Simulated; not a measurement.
Input, command and steps of a relaxation.

```yaml
crystal:
  lattice:
    - [0.0, -6.5173515258, 0.0]
    - [0.0, -3.2586757629, 6.5173515258]
    - [-6.5173515258, -3.2586757629, 0.0]
  atoms:
    - { symbol: Sc, position: [0.4996586304, 0.2472121058, 0.2489719406] }
    - { symbol: Cu, position: [0.2539527833, 0.7499072591, 0.2476306145] }
    - { symbol: Sc, position: [0.9979911612, 0.2582838817, 0.2439514006] }
    - { symbol: Sc, position: [0.7512941803, 0.7483662378, 0.2499009141] }
    - { symbol: Sc, position: [0.4954534272, 0.7496378392, 0.7494024708] }
    - { symbol: Sc, position: [0.2521804984, 0.2471319725, 0.7517930268] }
    - { symbol: Sc, position: [0.0028466897, 0.7487183316, 0.7502106035] }
    - { symbol: Cu, position: [0.7476439756, 0.2519094915, 0.7524178831] }
    - { symbol: Cu, position: [0.7524357713, 0.4991249542, 0.0006645789] }
    - { symbol: Cu, position: [0.4945471767, 0.0018662861, 0.0008881518] }
    - { symbol: Cu, position: [0.2457516877, 0.5050003566, 0.0035394049] }
    - { symbol: Cu, position: [0.9941625776, 0.0016553926, 0.0001146552] }
    - { symbol: Cu, position: [0.752258395, 0.0005306273, 0.5014699212] }
    - { symbol: Cu, position: [0.4997184163, 0.5017052991, 0.4995103394] }
    - { symbol: Sc, position: [0.2574420935, 0.0005863697, 0.5006398909] }
    - { symbol: Sc, position: [0.0029049452, 0.4971693058, 0.4975623333] }
  symmetry: { detect: false }
basis:
  ecutwfc: 420
kpoints:
  mp_grid: { grid: [3, 2, 2], shift: [0.0, 0.5, 0.5] }
hamiltonian:
  xc: pbe
scf:
  occupations: { method: gaussian, width: 0.1 }
  lower_state_search: "off"
output:
  forces: true
  stress: true
  eigenvalues: true
relax:
  adjacent_minimum: "off"
  f_tol: 0.04
  max_steps: 50
  cell: { stress_tol: 0.3 }
```

```bash
dft run input.yaml --threads 4 --pin off --max-ram 9216MiB --backend cpu --events-out ev --progress --plain --runs-dir out
```

Computed with DFT PBE, scalar-relativistic, plane waves, PAW.

Of 25 frames 10 are shown, positions in Å and forces in eV/Å; the SCF threshold varies from step to step. Steps run on the plane waves of an earlier cell, with a Pulay correction in the pressure. The basis is chosen afresh for the last frame, the zero of the energies, and can be on the way; energy and pressure step there, also at an unchanged geometry. Here that happened at step 15 (-6 meV/atom, 0.6 GPa); the frames before carry an error of that size. The mark taken_back stands on steps that the optimiser undid.

```xyz
16
Lattice="0.0000 -6.5174 0.0000 0.0000 -3.2587 6.5174 -6.5174 -3.2587 0.0000" Properties=species:S:1:pos:R:3:forces:R:3 pbc="T T T" step=1 free_energy_over_end_meV_per_atom=199.00 pressure_GPa=0.99
Sc   -1.6226   -4.8734    1.6112    1.4300   -1.0080    0.4820
Cu   -1.6139   -4.9058    4.8874    0.1930    0.0330    0.0680
Sc   -1.5899   -8.1409    1.6833    0.4340    0.7080   -0.7810
Sc   -1.6287   -8.1495    4.8774    1.1460   -0.1450   -0.0090
Sc   -4.8841   -8.1139    4.8857   -1.5960   -0.4540   -0.4910
Sc   -4.8997   -4.8987    1.6106   -0.9290   -0.9690    0.3040
Sc   -4.8894   -4.9031    4.8797   -0.5930   -0.0580    0.4330
Cu   -4.9038   -8.1454    1.6418   -0.0690    0.2650   -0.0650
Cu   -0.0043   -6.5325    3.2530    0.3450    0.2570    0.0900
Cu   -0.0058   -3.2321    0.0122   -0.2470   -0.1830   -0.0580
Cu   -0.0231   -3.2588    3.2913   -0.1890   -0.1710   -0.0930
Cu   -0.0007   -6.4851    0.0108    0.3490   -0.1260   -0.0970
Cu   -3.2683   -6.5386    0.0035   -0.0060    0.1100   -0.2730
Cu   -3.2555   -6.5195    3.2698   -0.0570   -0.0510    0.2110
Sc   -3.2628   -3.3112    0.0038    0.0840    1.8450    0.2210
Sc   -3.2428   -3.2604    3.2402   -0.2960   -0.0530    0.0560
16
Lattice="-0.0815 -6.4801 -0.1241 0.0119 -3.1159 6.3630 -6.7572 -3.3216 -0.1147" Properties=species:S:1:pos:R:3:forces:R:3 pbc="T T T" step=4 free_energy_over_end_meV_per_atom=92.18 pressure_GPa=0.36
Sc   -1.5723   -4.9255    1.6837   -0.0190   -0.1010    0.1700
Cu   -1.6280   -4.7794    4.6865   -0.0960   -0.0490   -0.0320
Sc   -1.7249   -7.9241    1.2709    0.0700    0.1650   -0.1810
Sc   -1.5481   -8.0823    4.6527    0.0720   -0.0780    0.0340
Sc   -5.5295   -8.0142    4.5745   -0.2590    0.1100    0.0110
Sc   -5.0750   -5.2528    1.4602    0.0590   -0.1020   -0.0030
Sc   -5.1835   -4.8050    4.7670    0.0090    0.1090    0.0690
Cu   -5.1405   -7.9683    1.4124    0.0720   -0.0130    0.0580
Cu    0.2235   -6.5325    2.9205    0.0900   -0.0760   -0.1560
Cu   -0.2339   -3.2994   -0.0059   -0.0360   -0.0760    0.0770
Cu   -0.2239   -3.1492    3.0679   -0.0130    0.1520   -0.1720
Cu    0.2511   -6.3465    0.1530    0.1120    0.0250    0.2660
Cu   -3.4622   -6.4941   -0.3754   -0.0240   -0.0080   -0.0390
Cu   -3.4374   -6.5744    3.2508   -0.0130   -0.0650    0.0200
Sc   -3.3950   -3.2040   -0.1171   -0.0180   -0.1470   -0.1410
Sc   -3.4351   -3.1389    3.1509   -0.0060    0.1520    0.0210
16
Lattice="-0.0969 -6.4771 -0.1923 0.0377 -3.0463 6.2863 -6.8744 -3.3354 -0.1822" Properties=species:S:1:pos:R:3:forces:R:3 pbc="T T T" step=6 free_energy_over_end_meV_per_atom=64.19 pressure_GPa=0.44
Sc   -1.7232   -5.0370    1.8147    0.0200   -0.1120   -0.0830
Cu   -1.8969   -4.7336    4.5320   -0.1970    0.0210   -0.0160
Sc   -1.7755   -7.8440    0.8784    0.1390    0.1660    0.0140
Sc   -1.3274   -8.1172    4.5196    0.0350   -0.0470    0.0490
Sc   -6.0072   -7.8886    4.4670    0.0940    0.0090    0.0500
Sc   -5.0801   -5.2893    1.4332   -0.0690    0.0510    0.0570
Sc   -5.0969   -4.6725    4.7557   -0.0390    0.0280    0.0600
Cu   -5.0979   -7.9010    1.3118    0.0200    0.0590   -0.0590
Cu    0.3496   -6.5859    2.7661   -0.0690    0.0590    0.1090
Cu   -0.2626   -3.4740    0.1351    0.0740    0.0150    0.0130
Cu   -0.3151   -3.0720    2.7624   -0.0440    0.0010   -0.0590
Cu    0.4006   -6.1828    0.2932   -0.0700   -0.0990   -0.1020
Cu   -3.5233   -6.3107   -0.5346    0.0230    0.0020    0.0170
Cu   -3.5003   -6.6912    3.2167    0.0310    0.1550    0.0320
Sc   -3.4144   -3.4858   -0.2940   -0.0300   -0.0530   -0.0670
Sc   -3.5156   -2.8455    3.0846    0.0830   -0.2530   -0.0150
16
Lattice="-0.1184 -7.1349 -0.2136 0.0776 -3.3539 6.0858 -6.4902 -3.6859 -0.2436" Properties=species:S:1:pos:R:3:forces:R:3 pbc="T T T" step=9 free_energy_over_end_meV_per_atom=41.37 pressure_GPa=0.07
Sc   -1.6383   -5.7130    1.5279    0.0410   -0.0600    0.0530
Cu   -1.9200   -5.1058    4.1731    0.0760   -0.1040    0.0850
Sc   -1.6392   -8.5960    0.6752   -0.0920   -0.0510    0.0670
Sc   -1.1257   -9.3667    4.3535    0.0310    0.0540   -0.0830
Sc   -5.5860   -8.5904    4.2691   -0.0270   -0.0320   -0.0020
Sc   -4.9604   -5.7517    1.6309    0.0280   -0.0380   -0.0010
Sc   -4.6087   -4.9988    4.8089    0.0020   -0.0800    0.0340
Cu   -4.8254   -8.4384    1.2084   -0.0380   -0.0140    0.0700
Cu    0.1494   -7.1576    3.0440   -0.2230   -0.1010    0.0990
Cu   -0.2696   -3.7533   -0.0358    0.0270    0.0720   -0.0700
Cu   -0.5572   -3.6730    2.4669    0.1390    0.2590   -0.0280
Cu    0.6075   -6.8663    0.4817    0.1090   -0.0140    0.0670
Cu   -3.4433   -6.7329   -0.4421   -0.0820    0.0180   -0.0310
Cu   -3.1901   -7.4925    2.9652    0.0650   -0.0290   -0.0730
Sc   -3.0438   -3.9352   -0.4851    0.0310   -0.0020   -0.0410
Sc   -3.3634   -3.1731    2.7567   -0.0890    0.1230   -0.1460
16
Lattice="0.0342 -7.6306 -0.3422 -0.0037 -3.4732 5.9375 -6.0628 -3.7811 -0.1503" Properties=species:S:1:pos:R:3:forces:R:3 pbc="T T T" step=12 free_energy_over_end_meV_per_atom=21.36 pressure_GPa=-0.39
Sc   -1.0830   -6.0893    1.3405   -0.1740    0.2560   -0.0770
Cu   -1.8591   -5.4372    3.8910   -0.1500    0.0460   -0.0620
Sc   -1.4844   -9.0528    0.4580    0.1770    0.0780    0.0890
Sc   -1.0801  -10.0573    4.1182   -0.0550   -0.0900    0.1290
Sc   -5.2073   -8.8260    4.0689   -0.0350    0.0380    0.0760
Sc   -4.5386   -6.1607    1.9615    0.0950    0.1870    0.0210
Sc   -4.3231   -5.1221    5.0420   -0.0620    0.0460   -0.0640
Cu   -4.6464   -8.7598    1.3284    0.3020    0.1170   -0.1130
Cu   -0.0639   -7.8040    3.0567    0.1280   -0.0570    0.0440
Cu    0.0237   -3.6753   -0.2340   -0.0450   -0.0630   -0.0280
Cu   -0.7718   -3.6579    2.1822   -0.0570   -0.4150   -0.1010
Cu    0.9623   -7.6304    0.4137   -0.1340    0.0610   -0.1400
Cu   -3.3870   -6.8720   -0.3438    0.1410   -0.0550    0.0040
Cu   -2.6541   -8.0313    2.7178   -0.0960   -0.0260    0.0540
Sc   -2.5839   -4.1519   -0.5889    0.0060   -0.0410    0.1210
Sc   -3.4212   -3.2705    2.6260   -0.0390   -0.0810    0.0470
16
Lattice="0.0411 -7.5549 -0.2882 0.0358 -3.4892 6.0359 -6.0282 -3.7363 -0.1594" Properties=species:S:1:pos:R:3:forces:R:3 pbc="T T T" step=14 free_energy_over_end_meV_per_atom=14.78 pressure_GPa=0.01
Sc   -1.0828   -6.0003    1.4013    0.0160    0.0140   -0.0150
Cu   -1.8763   -5.3963    3.9440    0.0030   -0.0050    0.0040
Sc   -1.4370   -8.9543    0.5821   -0.0170   -0.0060   -0.0150
Sc   -1.0663  -10.0626    4.2942   -0.0070   -0.0100    0.0120
Sc   -5.1686   -8.8001    4.1398   -0.0060   -0.0070   -0.0020
Sc   -4.4719   -6.0718    1.9915   -0.0050    0.0030   -0.0040
Sc   -4.2951   -5.0965    5.0508    0.0090    0.0080    0.0150
Cu   -4.4480   -8.6454    1.3042   -0.0150    0.0130    0.0140
Cu   -0.0329   -7.8466    3.0785    0.0080    0.0350    0.0180
Cu    0.0188   -3.6640   -0.1658    0.0050   -0.0160    0.0140
Cu   -0.7182   -3.6779    2.2616    0.0020   -0.0140   -0.0110
Cu    0.9347   -7.5203    0.4467   -0.0210   -0.0060   -0.0150
Cu   -3.3672   -6.7916   -0.3234    0.0100   -0.0010   -0.0140
Cu   -2.6308   -7.9473    2.8875   -0.0010   -0.0210   -0.0130
Sc   -2.5884   -4.0912   -0.5318    0.0270    0.0030    0.0080
Sc   -3.3869   -3.2536    2.6455   -0.0070    0.0110    0.0040
16
Lattice="0.0350 -7.9244 -0.3663 0.0687 -3.5959 5.8220 -5.9516 -3.9272 -0.2343" Properties=species:S:1:pos:R:3:forces:R:3 pbc="T T T" step=17 free_energy_over_end_meV_per_atom=7.79 pressure_GPa=0.39 taken_back
Sc   -0.9998   -6.3380    1.2318    0.0570   -0.0550    0.2140
Cu   -1.8299   -5.6306    3.7347    0.0450    0.0130    0.0600
Sc   -1.4312   -9.3831    0.4601   -0.0230   -0.1340    0.0360
Sc   -1.0200  -10.5277    3.9442   -0.0490    0.1120   -0.1020
Sc   -5.0512   -9.0680    3.9737    0.0360   -0.0940   -0.0960
Sc   -4.4466   -6.3240    1.8172    0.1320   -0.1210   -0.1050
Sc   -4.2029   -5.3783    4.8905   -0.0250   -0.0120    0.0490
Cu   -4.4148   -8.9704    1.2021   -0.0730   -0.0420   -0.0080
Cu   -0.0883   -8.1027    3.0812    0.0490   -0.0880   -0.1560
Cu    0.0853   -3.7942   -0.3144    0.1200    0.0440    0.0650
Cu   -0.7781   -3.9052    2.0309    0.0600    0.0940    0.0280
Cu    0.9426   -7.9421    0.3788   -0.1200    0.0050   -0.1430
Cu   -3.2917   -7.1906   -0.4620   -0.0060   -0.0200    0.0530
Cu   -2.5782   -8.2769    2.6706   -0.1320    0.0670   -0.0080
Sc   -2.4643   -4.3349   -0.5590   -0.1030    0.1200    0.0320
Sc   -3.4394   -3.3960    2.5670    0.0310    0.1130    0.0790
16
Lattice="0.0256 -7.9630 -0.3826 0.0686 -3.5989 5.8010 -5.9763 -3.9559 -0.2471" Properties=species:S:1:pos:R:3:forces:R:3 pbc="T T T" step=20 free_energy_over_end_meV_per_atom=4.71 pressure_GPa=-0.04
Sc   -1.0314   -6.3736    1.3028    0.0110   -0.0030    0.0440
Cu   -1.8143   -5.5529    3.7895   -0.0130    0.0360   -0.0060
Sc   -1.4429   -9.4342    0.4487   -0.0310   -0.0040    0.0210
Sc   -1.0435  -10.5530    3.9205   -0.0010   -0.0010   -0.0270
Sc   -5.0512   -9.1141    3.9362    0.0210    0.0070    0.0100
Sc   -4.4343   -6.3622    1.7511    0.0000   -0.0070   -0.0290
Sc   -4.2302   -5.4146    4.8613   -0.0300   -0.0330    0.0270
Cu   -4.4886   -9.0260    1.1737    0.0090   -0.0080   -0.0110
Cu   -0.0622   -8.2363    2.9669   -0.0140   -0.0430   -0.0330
Cu    0.0993   -3.8069   -0.3637    0.0450    0.0180    0.0020
Cu   -0.7680   -3.8916    2.0092   -0.0040    0.0000    0.0130
Cu    0.8969   -7.9686    0.3344   -0.0040    0.0120    0.0190
Cu   -3.2973   -7.2750   -0.4798    0.0180   -0.0150    0.0130
Cu   -2.6303   -8.3248    2.6489    0.0040    0.0030    0.0000
Sc   -2.4667   -4.3297   -0.5519   -0.0300    0.0200   -0.0130
Sc   -3.4686   -3.3975    2.5663    0.0170    0.0180   -0.0290
16
Lattice="-0.0144 -8.1734 -0.3778 0.0795 -3.7089 5.6493 -6.0301 -4.1011 -0.2756" Properties=species:S:1:pos:R:3:forces:R:3 pbc="T T T" step=22 free_energy_over_end_meV_per_atom=2.87 pressure_GPa=0.17
Sc   -1.0760   -6.5902    1.4681    0.0010   -0.0110    0.2440
Cu   -1.8541   -5.3262    3.7754   -0.0840   -0.1480   -0.1010
Sc   -1.5107   -9.6531    0.4369    0.0230   -0.1180    0.0330
Sc   -1.1159  -10.8963    3.8119    0.0720    0.1110    0.0520
Sc   -5.0254   -9.2984    3.8707   -0.0080    0.0460   -0.0740
Sc   -4.4833   -6.5695    1.5477    0.1120   -0.0020   -0.0390
Sc   -4.3234   -5.7633    4.6997    0.1050    0.1080   -0.0330
Cu   -4.6331   -9.3035    1.1057   -0.0240   -0.0260    0.0700
Cu   -0.1183   -8.7176    2.8027    0.0650    0.1950    0.0010
Cu    0.2322   -3.8398   -0.5137   -0.0370   -0.0800    0.0330
Cu   -0.8066   -3.9627    1.8468    0.0560   -0.1010   -0.0360
Cu    0.8397   -8.1680    0.3916   -0.0620   -0.0350   -0.0630
Cu   -3.2832   -7.7045   -0.5008   -0.0750   -0.0160   -0.0010
Cu   -2.7286   -8.5874    2.5391   -0.0560    0.0180    0.0000
Sc   -2.3318   -4.3951   -0.5564   -0.0480    0.0250   -0.0810
Sc   -3.5918   -3.5000    2.5441   -0.0400    0.0340   -0.0050
16
Lattice="-0.0201 -8.2239 -0.3662 0.0310 -3.7458 5.5962 -6.0718 -4.1320 -0.2242" Properties=species:S:1:pos:R:3:forces:R:3 pbc="T T T" step=25 free_energy_over_end_meV_per_atom=0.00 pressure_GPa=0.03
Sc   -1.1225   -6.6636    1.5954    0.0000   -0.0080    0.0050
Cu   -1.9359   -5.3220    3.7462   -0.0130   -0.0130    0.0060
Sc   -1.5054   -9.7535    0.4540    0.0040   -0.0080    0.0000
Sc   -1.1463  -10.9451    3.8330    0.0170    0.0090    0.0100
Sc   -5.1055   -9.3725    3.8729   -0.0100    0.0130   -0.0050
Sc   -4.4972   -6.6074    1.5476    0.0050   -0.0040    0.0030
Sc   -4.3516   -5.7850    4.6822    0.0060   -0.0020    0.0000
Cu   -4.7430   -9.3817    1.1441    0.0020    0.0050   -0.0090
Cu   -0.1094   -8.7827    2.7739    0.0030    0.0090    0.0100
Cu    0.2276   -3.8637   -0.5154    0.0030    0.0040   -0.0090
Cu   -0.8112   -4.0083    1.8418    0.0000    0.0030    0.0080
Cu    0.7869   -8.1922    0.3583   -0.0020   -0.0040   -0.0080
Cu   -3.2997   -7.7976   -0.4641   -0.0010   -0.0100    0.0010
Cu   -2.8012   -8.6947    2.5066   -0.0010   -0.0080   -0.0090
Sc   -2.3416   -4.4154   -0.5552   -0.0110    0.0060   -0.0070
Sc   -3.6412   -3.5023    2.5312   -0.0010    0.0070    0.0040
```

It took 3.6 min on 4 threads of Intel(R) Xeon(R) Platinum 8375C CPU @ 2.90GHz (Ice Lake), with other jobs on the host, peak memory 1.2 GiB.

The k mesh is coarse.